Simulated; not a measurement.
**Nb4GaSe8: the cell at several levels of theory**

Cell and atoms of the published phase of Nb4GaSe8 (F-43m) are relaxed in turn with PBE and r2SCAN.

The runs shown are made with an electronic-structure code. PAW datasets, plane waves, zero pressure. (Simulation; spin polarisation is off.)

1 further run of the same task is left out (set aside as unsound or not needed).

**The experiment to reproduce.**

From “Cluster rearrangement by chiral charge order in lacunar spinel GaNb4Se8”, 2024, arxiv:2401.03803, for a bulk crystal of Nb4GaSe8 at 70 K: lattice constant a 10.4143 ± 0.0011 Å.

How close the calculation comes is told below.

### Step 1. The structure to begin with

Space group F-43m (No. 216), cubic; conventional cell a = 10.420 Å, 21.76 Å³ an atom. Around Nb lie 6 Se at 2.53–2.77 Å; around Ga lie 4 Se at 2.43 Å; around Se lie 3 Nb at 2.53 Å; around Se lie 1 Ga at 2.43 Å and 3 Nb at 2.77 Å.

Coordinates:

```
Nb Ga Se
1.0
     0.00000    5.21000    5.21000
     5.21000    0.00000    5.21000
     5.21000    5.21000    0.00000
Nb Ga Se
4 1 8
Direct
  0.39690 0.39690 0.39690
  0.80930 0.39690 0.39690
  0.39690 0.39690 0.80930
  0.39690 0.80930 0.39690
  0.00000 0.00000 0.00000
  0.63570 0.63570 0.63570
  0.09290 0.63570 0.63570
  0.63570 0.63570 0.09290
  0.63570 0.09290 0.63570
  0.13440 0.13440 0.13440
  0.59680 0.13440 0.13440
  0.13440 0.13440 0.59680
  0.13440 0.59680 0.13440
```

### Step 2. PBE: cell and atoms

The input, input.yaml:

```yaml
crystal:
  lattice:
    - [0.0, 5.21, 5.21]
    - [5.21, 0.0, 5.21]
    - [5.21, 5.21, 0.0]
  atoms:
    - { symbol: Nb, position: [0.3969, 0.3969, 0.3969] }
    - { symbol: Nb, position: [0.8093, 0.3969, 0.3969] }
    - { symbol: Nb, position: [0.3969, 0.3969, 0.8093] }
    - { symbol: Nb, position: [0.3969, 0.8093, 0.3969] }
    - { symbol: Ga, position: [0.0, 0.0, 0.0] }
    - { symbol: Se, position: [0.6357, 0.6357, 0.6357] }
    - { symbol: Se, position: [0.0929, 0.6357, 0.6357] }
    - { symbol: Se, position: [0.6357, 0.6357, 0.0929] }
    - { symbol: Se, position: [0.6357, 0.0929, 0.6357] }
    - { symbol: Se, position: [0.1344, 0.1344, 0.1344] }
    - { symbol: Se, position: [0.5968, 0.1344, 0.1344] }
    - { symbol: Se, position: [0.1344, 0.1344, 0.5968] }
    - { symbol: Se, position: [0.1344, 0.5968, 0.1344] }
kpoints:
  mp_grid: { grid: [4, 4, 4] }
hamiltonian:
  xc: pbe
scf:
  occupations: { method: fermi_dirac, width: 0.02 }
relax:
  f_tol: 0.005
  cell: {}
```

On the command line:

```sh
dft run input.yaml --threads 8 --pin off --max-ram 20275MiB --backend cpu --events-out ev --progress --plain --runs-dir out
```

What it wrote:

```text
Warning: RAYON_NUM_THREADS=8 ignored (pool sized by the plan → 8); use --threads N
Engine: dft, x86_64-unknown-linux-gnu
Pseudopotentials: kind: paw
Pseudopotential: Nb, paw, valence charge 13, recommended cutoff 420 eV (normal), Nb.paw
Pseudopotential: Ga, paw, valence charge 13, recommended cutoff 420 eV (normal), Ga.paw
Pseudopotential: Se, paw, valence charge 16, recommended cutoff 420 eV (normal), Se.paw
Functional definition: PBE
  parameter kappa = 0.804
  parameter beta = 0.06672455060314922
  exchange = pbe_x(kappa = kappa, mu = beta*pi^2/3)
  correlation = pbe_c(beta = beta)
Crystal: 13 atoms, lattice volume = 282.842 Å³
Basis set: ecut = 420 eV, 5577 PW (Γ), exchange–correlation on 100×100×100 points (8 copies of the dense FFT grid, shifted against one another)
Bands: 116, of which v1, the nominal top of the filled ones, is band 97 counted from 1 (96 counted from 0)
Symmetry: 24 space group operations
Space group: F-43m (ITA 216), of the structure as read, at distance tolerance 6.6e-5 Å
k-points: 8 of 64 (time reversal used)
Non-local potential: Nb, projectors of the file, l = 0: 3, l = 1: 2, l = 2: 2, l = 3: 1
Non-local potential: Ga, projectors of the file, l = 0: 2, l = 1: 2, l = 2: 3, l = 3: 1
Non-local potential: Se, projectors of the file, l = 0: 2, l = 1: 2, l = 2: 3, l = 3: 1
PAW form: soft (Blöchl's): semilocal exchange-correlation on the pseudo side does not see the compensation charge
PAW one-centre angular grid: Nb, 590 points (default); XC on 64 Gauss nodes
PAW one-centre angular grid: Ga, 590 points (default); XC on 64 Gauss nodes
PAW one-centre angular grid: Se, 590 points (default); XC on 64 Gauss nodes
Initial density: superposition of atomic densities (neutral atoms: chi_scale 0, normalization atom), corrected by the library's trained network
Initial wavefunctions: pseudopotential atomic-orbital guess
Functional: x = pbe(κ = 0.804, μ = 0.2195149727645171), c = pbe(β = 0.06672455060314922)
SCF iter   1: F=—  HF=-65755.422965 eV  |F-HF|=—  |Δ(HF+E_count)|=         —  Δρ=2.65e-3  dr2=6.94e-3  ethr=1.77e-3  ⟨swp⟩=6.0  Hψ=3318  notcnv=0  defer=27
preconditioner: auto → LDOS  [insulator: Δε(μ)=0.113 eV  Ē_g=9.329 eV  σ=0.020 eV  W_gap=0.75  n_scr=64 (ndim 8)  ℏωp=19.9 eV  f_vac=0.038  D(μ)=8.72/eV (n_scr^D=58)  ε∞_Penn≈5.5  β→1.0]
SCF iter   2: F=—  HF=-65755.436980 eV  |F-HF|=—  |Δ(HF+E_count)|=   1.40e-2  Δρ=6.96e-4  dr2=1.93e-3  ethr=3.59e-6  ⟨swp⟩=2.5  Hψ=1961  notcnv=0  defer=69
SCF iter   3: F=—  HF=-65755.436579 eV  |F-HF|=—  |Δ(HF+E_count)|=   4.00e-4  Δρ=2.60e-4  dr2=2.19e-4  ethr=1.00e-6  ⟨swp⟩=2.0  Hψ=1359  notcnv=0  defer=69
SCF iter   4: F=—  HF=-65755.436522 eV  |F-HF|=—  |Δ(HF+E_count)|=   5.69e-5  Δρ=9.57e-5  dr2=2.36e-5  ethr=1.13e-7  ⟨swp⟩=2.0  Hψ=1183  notcnv=0  defer=69
SCF iter   5: F=—  HF=-65755.436408 eV  |F-HF|=—  |Δ(HF+E_count)|=   1.14e-4  Δρ=1.90e-5  dr2=6.74e-7  ethr=1.22e-8  ⟨swp⟩=2.0  Hψ=1279  notcnv=0  defer=69
SCF iter   6: F=-65755.436408 eV  HF=-65755.436408 eV  |F-HF|=4.03e-8  |Δ(HF+E_count)|=   3.38e-7  Δρ=6.45e-6  dr2=5.97e-8  ethr=5.18e-11  ⟨swp⟩=4.0  Hψ=3259  notcnv=0
SCF 1 converged in 6 iterations: F = -65755.436408 eV  dr2 = 5.97e-8
relax step   1: F+E_penalty+E_count = -65755.43640839 eV  Δ(F+E_penalty+E_count) = +0.000e0 eV  max|allowed force component| = 8.914e-2 eV/Å  Δτ_max = 0.0000 Å  P = +2.457 GPa  Ω = 282.842 Å³  (6 SCF iters, dr2 threshold 1.00e-7 eV, accepted)
Crystal: 13 atoms, lattice volume = 306.062 Å³
Basis set: ecut = 420 eV, 5961 PW (Γ), exchange–correlation on 100×100×100 points (8 copies of the dense FFT grid, shifted against one another)
Initial density: handed on by an earlier stage of this run
Initial wavefunctions: those handed on with the density
iter 1 solved again at ethr=4.76e-4 eV; its pass at ethr=3.10e-3 eV (dr2=9.18e-1 eV) is discarded
SCF iter   1: F=—  HF=-65755.491264 eV  |F-HF|=—  |Δ(HF+E_count)|=         —  Δρ=9.11e-3  dr2=9.22e-1  ethr=4.76e-4  ⟨swp⟩=2.9  Hψ=3901  notcnv=0
preconditioner: auto → LDOS  [insulator: Δε(μ)=0.082 eV  Ē_g=9.100 eV  σ=0.020 eV  W_gap=0.56  n_scr=64 (ndim 8)  ℏωp=19.1 eV  f_vac=0.060  D(μ)=8.73/eV (n_scr^D=58)  ε∞_Penn≈5.4  β→1.0]
SCF iter   2: F=—  HF=-65755.393890 eV  |F-HF|=—  |Δ(HF+E_count)|=   9.74e-2  Δρ=7.58e-3  dr2=3.50e-1  ethr=4.76e-4  ⟨swp⟩=3.0  Hψ=2094  notcnv=0  defer=8
SCF iter   3: F=—  HF=-65755.320827 eV  |F-HF|=—  |Δ(HF+E_count)|=   7.31e-2  Δρ=1.24e-3  dr2=1.44e-2  ethr=1.81e-4  ⟨swp⟩=3.0  Hψ=1466  notcnv=0  defer=69
SCF iter   4: F=—  HF=-65755.319262 eV  |F-HF|=—  |Δ(HF+E_count)|=   1.56e-3  Δρ=5.63e-4  dr2=2.03e-3  ethr=7.45e-6  ⟨swp⟩=2.0  Hψ=1686  notcnv=0  defer=69
SCF iter   5: F=—  HF=-65755.318722 eV  |F-HF|=—  |Δ(HF+E_count)|=   5.40e-4  Δρ=2.11e-4  dr2=1.54e-4  ethr=1.05e-6  ⟨swp⟩=2.0  Hψ=1618  notcnv=0  defer=69
SCF iter   6: F=—  HF=-65755.318645 eV  |F-HF|=—  |Δ(HF+E_count)|=   7.77e-5  Δρ=7.15e-5  dr2=1.86e-5  ethr=7.98e-8  ⟨swp⟩=2.0  Hψ=1183  notcnv=0  defer=69
SCF iter   7: F=—  HF=-65755.318654 eV  |F-HF|=—  |Δ(HF+E_count)|=   9.13e-6  Δρ=2.75e-5  dr2=2.65e-6  ethr=9.62e-9  ⟨swp⟩=2.0  Hψ=1599  notcnv=0  defer=69
SCF iter   8: F=-65755.318655 eV  HF=-65755.318655 eV  |F-HF|=7.33e-8  |Δ(HF+E_count)|=   1.03e-6  Δρ=9.81e-6  dr2=2.92e-7  ethr=6.74e-10  ⟨swp⟩=5.0  Hψ=3303  notcnv=0
SCF 2 converged in 8 iterations: F = -65755.318655 eV  dr2 = 2.92e-7
relax step   2: F+E_penalty+E_count = -65755.31865484 eV  Δ(F+E_penalty+E_count) = +1.178e-1 eV  max|allowed force component| = 2.630e-1 eV/Å  Δτ_max = 0.0794 Å  P = -2.595 GPa  Ω = 306.062 Å³  energy of the carried Pulay correction = -2.788e-3 eV  (8 SCF iters, dr2 threshold 1.30e-6 eV, rejected (line search))
Crystal: 13 atoms, lattice volume = 292.850 Å³
Basis set: ecut = 420 eV, 5769 PW (Γ), exchange–correlation on 100×100×100 points (8 copies of the dense FFT grid, shifted against one another)
iter 1 solved again at ethr=1.84e-4 eV; its pass at ethr=3.10e-3 eV (dr2=3.56e-1 eV) is discarded
SCF iter   1: F=—  HF=-65755.572557 eV  |F-HF|=—  |Δ(HF+E_count)|=         —  Δρ=6.09e-3  dr2=3.58e-1  ethr=1.84e-4  ⟨swp⟩=2.8  Hψ=3692  notcnv=0
preconditioner: auto → LDOS  [insulator: Δε(μ)=0.108 eV  Ē_g=9.152 eV  σ=0.020 eV  W_gap=0.73  n_scr=64 (ndim 8)  ℏωp=19.5 eV  f_vac=0.041  D(μ)=8.96/eV (n_scr^D=58)  ε∞_Penn≈5.6  β→1.0]
SCF iter   2: F=—  HF=-65755.534578 eV  |F-HF|=—  |Δ(HF+E_count)|=   3.80e-2  Δρ=4.84e-3  dr2=1.29e-1  ethr=1.84e-4  ⟨swp⟩=3.1  Hψ=2358  notcnv=0
SCF iter   3: F=—  HF=-65755.506965 eV  |F-HF|=—  |Δ(HF+E_count)|=   2.76e-2  Δρ=8.81e-4  dr2=6.59e-3  ethr=6.67e-5  ⟨swp⟩=3.1  Hψ=1505  notcnv=0
SCF iter   4: F=—  HF=-65755.505778 eV  |F-HF|=—  |Δ(HF+E_count)|=   1.19e-3  Δρ=3.95e-4  dr2=9.31e-4  ethr=3.42e-6  ⟨swp⟩=2.0  Hψ=1841  notcnv=0  defer=16
SCF iter   5: F=—  HF=-65755.505626 eV  |F-HF|=—  |Δ(HF+E_count)|=   1.53e-4  Δρ=1.52e-4  dr2=6.26e-5  ethr=4.82e-7  ⟨swp⟩=2.0  Hψ=1232  notcnv=0  defer=16
SCF iter   6: F=—  HF=-65755.505634 eV  |F-HF|=—  |Δ(HF+E_count)|=   7.66e-6  Δρ=5.17e-5  dr2=6.69e-6  ethr=3.24e-8  ⟨swp⟩=2.0  Hψ=1252  notcnv=0  defer=16
SCF iter   7: F=—  HF=-65755.505533 eV  |F-HF|=—  |Δ(HF+E_count)|=   1.01e-4  Δρ=1.70e-5  dr2=8.57e-7  ethr=3.46e-9  ⟨swp⟩=2.0  Hψ=1226  notcnv=0  defer=16
SCF iter   8: F=—  HF=-65755.505533 eV  |F-HF|=—  |Δ(HF+E_count)|=   3.75e-7  Δρ=4.71e-6  dr2=5.87e-8  ethr=4.44e-10  ⟨swp⟩=2.0  Hψ=1226  notcnv=0  defer=16
SCF iter   9: F=—  HF=-65755.505533 eV  |F-HF|=—  |Δ(HF+E_count)|=   6.27e-8  Δρ=1.64e-6  dr2=5.10e-9  ethr=3.04e-11  ⟨swp⟩=2.0  Hψ=1226  notcnv=0  defer=16
SCF iter  10: F=—  HF=-65755.505533 eV  |F-HF|=—  |Δ(HF+E_count)|=   7.73e-9  Δρ=3.46e-7  dr2=3.78e-10  ethr=2.64e-12  ⟨swp⟩=2.0  Hψ=1326  notcnv=0  defer=16
SCF iter  11: F=-65755.505533 eV  HF=-65755.505533 eV  |F-HF|=2.91e-11  |Δ(HF+E_count)|=  8.73e-11  Δρ=1.05e-7  dr2=2.49e-11  ethr=1.00e-12  ⟨swp⟩=4.6  Hψ=3261  notcnv=0
SCF 3 converged in 11 iterations: F = -65755.505533 eV  dr2 = 2.49e-11
relax step   3: F+E_penalty+E_count = -65755.50553330 eV  Δ(F+E_penalty+E_count) = -6.912e-2 eV  max|allowed force component| = 4.203e-2 eV/Å  Δτ_max = 0.0285 Å  P = -0.020 GPa  Ω = 292.850 Å³  energy of the carried Pulay correction = -1.229e-3 eV  (11 SCF iters, accepted)
Crystal: 13 atoms, lattice volume = 292.267 Å³
iter 1 solved again at ethr=6.05e-7 eV; its pass at ethr=3.10e-3 eV (dr2=1.17e-3 eV) is discarded
SCF iter   1: F=—  HF=-65755.507242 eV  |F-HF|=—  |Δ(HF+E_count)|=         —  Δρ=4.16e-4  dr2=1.19e-3  ethr=6.05e-7  ⟨swp⟩=3.5  Hψ=3438  notcnv=0
preconditioner: auto → LDOS  [insulator: Δε(μ)=0.110 eV  Ē_g=9.191 eV  σ=0.020 eV  W_gap=0.74  n_scr=64 (ndim 8)  ℏωp=19.5 eV  f_vac=0.042  D(μ)=8.98/eV (n_scr^D=58)  ε∞_Penn≈5.5  β→1.0]
SCF iter   2: F=—  HF=-65755.507120 eV  |F-HF|=—  |Δ(HF+E_count)|=   1.22e-4  Δρ=3.02e-4  dr2=4.96e-4  ethr=6.05e-7  ⟨swp⟩=2.1  Hψ=1724  notcnv=0
SCF iter   3: F=—  HF=-65755.507009 eV  |F-HF|=—  |Δ(HF+E_count)|=   1.11e-4  Δρ=5.54e-5  dr2=2.47e-5  ethr=2.57e-7  ⟨swp⟩=2.0  Hψ=1205  notcnv=0
SCF iter   4: F=—  HF=-65755.506903 eV  |F-HF|=—  |Δ(HF+E_count)|=   1.06e-4  Δρ=2.32e-5  dr2=3.32e-6  ethr=1.28e-8  ⟨swp⟩=2.0  Hψ=1503  notcnv=0
SCF iter   5: F=—  HF=-65755.506902 eV  |F-HF|=—  |Δ(HF+E_count)|=   4.51e-7  Δρ=9.73e-6  dr2=2.58e-7  ethr=1.72e-9  ⟨swp⟩=2.0  Hψ=1398  notcnv=0
SCF iter   6: F=-65755.506902 eV  HF=-65755.506902 eV  |F-HF|=2.92e-9  |Δ(HF+E_count)|=   5.25e-9  Δρ=3.23e-6  dr2=2.82e-8  ethr=5.72e-11  ⟨swp⟩=4.9  Hψ=2913  notcnv=0
SCF 4 converged in 6 iterations: F = -65755.506902 eV  dr2 = 2.82e-8
relax step   4: F+E_penalty+E_count = -65755.50690206 eV  Δ(F+E_penalty+E_count) = -1.369e-3 eV  max|allowed force component| = 2.382e-2 eV/Å  Δτ_max = 0.0040 Å  P = +0.069 GPa  Ω = 292.267 Å³  energy of the carried Pulay correction = -1.159e-3 eV  (6 SCF iters, dr2 threshold 1.10e-7 eV, accepted)
Crystal: 13 atoms, lattice volume = 292.240 Å³
iter 1 solved again at ethr=3.02e-8 eV; its pass at ethr=3.10e-3 eV (dr2=5.83e-5 eV) is discarded
SCF iter   1: F=—  HF=-65755.507231 eV  |F-HF|=—  |Δ(HF+E_count)|=         —  Δρ=1.62e-4  dr2=5.57e-5  ethr=3.02e-8  ⟨swp⟩=2.0  Hψ=2950  notcnv=0
preconditioner: auto → LDOS  [insulator: Δε(μ)=0.110 eV  Ē_g=9.189 eV  σ=0.020 eV  W_gap=0.74  n_scr=64 (ndim 8)  ℏωp=19.5 eV  f_vac=0.042  D(μ)=8.98/eV (n_scr^D=58)  ε∞_Penn≈5.5  β→1.0]
SCF iter   2: F=—  HF=-65755.507231 eV  |F-HF|=—  |Δ(HF+E_count)|=   5.21e-7  Δρ=8.03e-5  dr2=2.42e-5  ethr=2.89e-8  ⟨swp⟩=2.0  Hψ=1572  notcnv=0
SCF iter   3: F=—  HF=-65755.507115 eV  |F-HF|=—  |Δ(HF+E_count)|=   1.17e-4  Δρ=1.26e-5  dr2=6.80e-7  ethr=1.25e-8  ⟨swp⟩=2.0  Hψ=1572  notcnv=0
SCF iter   4: F=—  HF=-65755.507114 eV  |F-HF|=—  |Δ(HF+E_count)|=   2.38e-8  Δρ=4.71e-6  dr2=8.04e-8  ethr=3.53e-10  ⟨swp⟩=2.0  Hψ=1508  notcnv=0
SCF iter   5: F=-65755.507115 eV  HF=-65755.507115 eV  |F-HF|=4.76e-9  |Δ(HF+E_count)|=   8.60e-9  Δρ=1.65e-6  dr2=1.16e-8  ethr=1.84e-11  ⟨swp⟩=4.1  Hψ=3126  notcnv=0
SCF 5 converged in 5 iterations: F = -65755.507115 eV  dr2 = 1.16e-8
relax step   5: F+E_penalty+E_count = -65755.50711450 eV  Δ(F+E_penalty+E_count) = -2.124e-4 eV  max|allowed force component| = 4.382e-3 eV/Å  Δτ_max = 0.0029 Å  P = -0.019 GPa  Ω = 292.240 Å³  energy of the carried Pulay correction = -1.155e-3 eV  (5 SCF iters, dr2 threshold 3.54e-8 eV, accepted)
Initial wavefunctions: pseudopotential atomic-orbital guess (no wavefunctions were taken with the density)
iter 1 solved again at ethr=4.14e-8 eV; its pass at ethr=3.10e-3 eV (dr2=8.00e-5 eV) is discarded
SCF iter   1: F=—  HF=-65755.485614 eV  |F-HF|=—  |Δ(HF+E_count)|=         —  Δρ=7.03e-4  dr2=3.90e-5  ethr=4.14e-8  ⟨swp⟩=3.6  Hψ=5876  notcnv=0
preconditioner: auto → LDOS  [insulator: Δε(μ)=0.110 eV  Ē_g=9.189 eV  σ=0.020 eV  W_gap=0.74  n_scr=64 (ndim 8)  ℏωp=19.5 eV  f_vac=0.042  D(μ)=8.99/eV (n_scr^D=58)  ε∞_Penn≈5.5  β→1.0]
SCF iter   2: F=—  HF=-65755.508378 eV  |F-HF|=—  |Δ(HF+E_count)|=   2.28e-2  Δρ=3.46e-5  dr2=1.43e-5  ethr=2.02e-8  ⟨swp⟩=3.0  Hψ=1455  notcnv=0
SCF iter   3: F=—  HF=-65755.508265 eV  |F-HF|=—  |Δ(HF+E_count)|=   1.14e-4  Δρ=2.11e-5  dr2=1.74e-6  ethr=7.41e-9  ⟨swp⟩=2.0  Hψ=1252  notcnv=0
SCF iter   4: F=—  HF=-65755.508271 eV  |F-HF|=—  |Δ(HF+E_count)|=   6.66e-6  Δρ=8.48e-6  dr2=3.87e-7  ethr=9.00e-10  ⟨swp⟩=2.0  Hψ=1460  notcnv=0
SCF iter   5: F=—  HF=-65755.508271 eV  |F-HF|=—  |Δ(HF+E_count)|=   2.99e-7  Δρ=3.56e-6  dr2=1.09e-7  ethr=2.01e-10  ⟨swp⟩=2.0  Hψ=1240  notcnv=0
SCF iter   6: F=—  HF=-65755.508271 eV  |F-HF|=—  |Δ(HF+E_count)|=   7.87e-9  Δρ=8.67e-7  dr2=6.68e-9  ethr=5.62e-11  ⟨swp⟩=2.0  Hψ=1245  notcnv=0
SCF iter   7: F=—  HF=-65755.508271 eV  |F-HF|=—  |Δ(HF+E_count)|=   1.66e-9  Δρ=2.72e-7  dr2=4.12e-10  ethr=3.46e-12  ⟨swp⟩=2.0  Hψ=1252  notcnv=0
SCF iter   8: F=-65755.508271 eV  HF=-65755.508271 eV  |F-HF|=1.46e-11  |Δ(HF+E_count)|=  1.16e-10  Δρ=8.48e-8  dr2=3.14e-11  ethr=1.00e-12  ⟨swp⟩=4.0  Hψ=3239  notcnv=0
SCF 6 converged in 8 iterations: F = -65755.508271 eV  dr2 = 3.14e-11
relax step   6: F+E_penalty+E_count = -65755.50827149 eV  Δ(F+E_penalty+E_count) = -1.157e-3 eV  max|allowed force component| = 4.444e-3 eV/Å  Δτ_max = 0.0000 Å  P = -0.021 GPa  Ω = 292.240 Å³  stress off target by 2.15e-2 GPa  SCF on the basis re-selected at this cell (its energy is not comparable with the rows above)  (8 SCF iters)
basis re-selected at this cell: Δ(F+E_penalty+E_count) = -1.157e-3 eV, ΔP = -0.002 GPa vs the last step (what re-selecting the basis moved, of the pressure what is left beyond the Pulay correction that the steps carried, after the strain that the cell walked since its last selection, with what the two solves' SCF thresholds leave and, on support functions, any second-order correction that the steps lacked; it is no measure of the basis error at this ecutwfc). This SCF's stress stands 2.15e-2 GPa from its target on what of the cell is left free (relax.cell.stress_tol is 5.00e-2 GPa) and its largest allowed force component is 4.44e-3 eV/Å (relax.f_tol is 5.00e-3 eV/Å): within both
SCF converged after 8 iterations
Free energy (F): -65755.508271 eV
Harris-Foulkes:  -65755.508271 eV  (|F-HF|=1.46e-11)
Internal energy: -65755.496800 eV  (E = F + TS)
E sigma→0 (E₀):  -65755.502536 eV
Entropy (-TS):   -0.011472 eV (-0.882 meV/atom)
Fermi energy:    10.800213 eV
--- Per-component energies (eV) ---
  E_band       = -3474.389463
  E_kinetic    = 2637.861363
  E_local      = -24921.692290  (includes V_loc(G=0)·N_el)
  E_nonlocal   = -3862.021143
  E_hartree    = 11728.407579
  E_xc         = -1604.410066
  E_vxc        = -1694.828113  (∫ρ·V_xc dr)
  E_paw        = -29573.663308  (= ΣΔE_a)
  E_vpaw       = 909.480109  (= ΣTr[D̂ρ^β])
  E_aug_tail   = -0.004769  (compensation charges beyond the density's cutoff)
  E_ewald      = -20159.974166
  E_smearing   = -0.011472  (= −TS)
  E_closure    = -0.000000  (closes the sum)
  Σ components = -65755.508271   (vs F -65755.508271, Δ=0.00e0)
--- Forces (eV/Å), atoms counted from 1 ---
  atom   1  Nb     0.00110715     0.00110715     0.00110715
  atom   2  Nb     0.00110715    -0.00110715    -0.00110715
  atom   3  Nb    -0.00110715    -0.00110715     0.00110715
  atom   4  Nb    -0.00110715     0.00110715    -0.00110715
  atom   5  Ga     0.00000000    -0.00000000    -0.00000000
  atom   6  Se    -0.00444435    -0.00444435    -0.00444435
  atom   7  Se    -0.00444435     0.00444435     0.00444435
  atom   8  Se     0.00444435     0.00444435    -0.00444435
  atom   9  Se     0.00444435    -0.00444435     0.00444435
  atom  10  Se     0.00089025     0.00089025     0.00089025
  atom  11  Se     0.00089025    -0.00089025    -0.00089025
  atom  12  Se    -0.00089025    -0.00089025     0.00089025
  atom  13  Se    -0.00089025     0.00089025    -0.00089025
  max |Σ_I F_I| component: 3.35e-17 eV/Å
--- Stress (GPa, compression-positive) ---
       -0.021478       0.000000      -0.000000
        0.000000      -0.021478       0.000000
       -0.000000       0.000000      -0.021478
  P = ⅓ Tr σ = -0.0215 GPa (-0.215 kbar)
--- Relaxed structure (5 steps of the walk, 4 accepted, 1 SCFs on fresh bases) ---
  F+E_penalty+E_count = -65755.50827149 eV   max|allowed force component| = 4.444e-3 eV/Å   (the final SCF, on the basis selected at the relaxed cell)
  cell:  # Å, volume = 292.2401 Å³
    - [6.627009563227266e-34, 5.267079985797722, 5.267079985797722]
    - [5.267079985797722, 2.038898017741596e-33, 5.267079985797722]
    - [5.267079985797722, 5.267079985797722, 4.126806461193618e-33]
  atoms:
    - { symbol: Nb, position: [0.3973341228018454, 0.3973341228018454, 0.3973341228018454] }
    - { symbol: Nb, position: [0.8079976315944635, 0.3973341228018454, 0.3973341228018453] }
    - { symbol: Nb, position: [0.3973341228018454, 0.3973341228018454, 0.8079976315944635] }
    - { symbol: Nb, position: [0.3973341228018454, 0.8079976315944635, 0.3973341228018453] }
    - { symbol: Ga, position: [-8.484086097996717e-20, -8.003854809430949e-21, 4.322081597092686e-20] }
    - { symbol: Se, position: [0.6345044393270315, 0.6345044393270315, 0.6345044393270315] }
    - { symbol: Se, position: [0.09648668201890531, 0.6345044393270315, 0.6345044393270315] }
    - { symbol: Se, position: [0.6345044393270315, 0.6345044393270315, 0.09648668201890531] }
    - { symbol: Se, position: [0.6345044393270315, 0.09648668201890531, 0.6345044393270315] }
    - { symbol: Se, position: [0.13526780993936607, 0.13526780993936607, 0.13526780993936607] }
    - { symbol: Se, position: [0.5941965701819018, 0.13526780993936607, 0.1352678099393661] }
    - { symbol: Se, position: [0.13526780993936607, 0.13526780993936607, 0.5941965701819018] }
    - { symbol: Se, position: [0.13526780993936607, 0.5941965701819018, 0.1352678099393661] }
```

Wall time 16 s (8 threads of AMD EPYC 7R13 (Zen 3), shared host); peak memory 1.4 GiB.

Ionic steps:

| step | energy change (meV/atom) | largest force (eV/Å) | pressure (GPa) | volume (Å³/atom) |
| --- | --- | --- | --- | --- |
| 1 | 0.0 | 0.0891 | 2.46 | 21.757 |
| 2* | 9.1 | 0.2630 | -2.59 | 23.543 |
| 3 | -5.3 | 0.0420 | -0.02 | 22.527 |
| 4 | -5.4 | 0.0238 | 0.07 | 22.482 |
| 5 | -5.4 | 0.0044 | -0.02 | 22.480 |
| 6 | -5.5 | 0.0044 | -0.02 | 22.480 |

A star marks a trial step that the optimiser took back.

Step 6 solves the same cell on a plane-wave basis chosen anew, so the energy can jump there without a move.

The table lists every geometry solved, with passes on a fresh basis, whose energies don't compare exactly with the rows above.

|  | before | after | change |
| --- | --- | --- | --- |
| a (Å) | 10.420 | 10.534 | +1.10 % |
| volume (Å³/atom) | 21.757 | 22.480 | +3.32 % |
| shortest distance (Å) | 2.426 | 2.468 | +1.75 % |
| space group | F-43m | F-43m | same |

[end of part 1 of 2]
